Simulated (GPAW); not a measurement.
Runs of GPAW 26.7.0 on HfPbO3. It takes space group Pm-3m (No. 221, cubic). The conventional cell has a = 4.155 Å, b = 4.155 Å, c = 4.155 Å, α = 90.00°, β = 90.00°, γ = 90.00°. Around Pb (site symmetry m-3m) lie 12 O at 2.94 Å. Around Hf (site symmetry m-3m) lie 6 O at 2.08 Å. O (site symmetry 4/mmm) is surrounded by 2 Hf at 2.08 Å. The cell comes from a database or a generator and needn't be the stable form of this composition.

| cell | target pressure | gap on the mesh (eV) | pressure (GPa) |
| --- | --- | --- | --- |
| relaxed to 30 GPa | 30 GPa | 2.34 | 30.1 |
| relaxed to 10 GPa | 10 GPa | (a) | 9.9 |
| relaxed to 20 GPa | 20 GPa | 2.35 | 20.0 |
| relaxed | - | 2.35 | 0.1 |
| relaxed to 2 GPa | 2 GPa | 2.35 | 2.0 |
| relaxed to 5 GPa | 5 GPa | 2.35 | 5.0 |

Alike in all rows: task relaxation of cell and atoms; level PBEsol; potentials or basis PAW data sets generated in the run's folder for this functional, pw; no spin polarisation; k mesh 6 × 6 × 6; cutoff (eV) 800; smearing fermi-dirac 0.05 eV.

Task: Fill in the values left out.

Result: (a) 2.36.

Caveats: the real-space grid changes only in steps as the cell moves; spin-orbit coupling is left out, which as a rule narrows the gap of such compounds by several tenths of an eV.

A k mesh can miss the band edges, and the runs leave out spin-orbit coupling on Hf, Pb.

Time and hardware: 6 timed runs behind this (PBEsol cell relaxation; inputs of 5 atoms) took 2.3 to 3.7 min of wall time each (median 3 min), on one thread of Arm Neoverse V2. The hosts were shared, so the times are rough.
